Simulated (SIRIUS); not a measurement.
CaS (Oldhamite):

```
Ca S
1.0
     0.00000    2.84300    2.84300
     2.84300    0.00000    2.84300
     2.84300    2.84300    0.00000
Ca S
1 1
Direct
  0.00000 0.00000 0.00000
  0.50000 0.50000 0.50000
```

Base run:

```yaml
Program: SIRIUS 7.12.0
Functional: PBEsol
Potentials_or_basis: all-electron FP-LAPW
Cutoff: 158 eV
Basis: apw+lo standard
k_mesh: 8 × 8 × 8
Occupations: fermi-dirac, width 0.05 eV
Spin: no spin polarisation
```

Its results: band gap on the k mesh 2.23 eV, indirect (least direct gap 3.05 eV).

Problem. The run is repeated on the same cell with these changes: functional from PBEsol to LDA. What comes out?

Solution. Band gap on the k mesh 2.14 eV, indirect (least direct gap 2.97 eV).

Of two timed runs behind this (inputs of 2 atoms), the shorter took 23 s of wall time and the longer 26 s, on one thread of AMD EPYC 9B45 (Zen 5). The hosts were shared with other jobs.
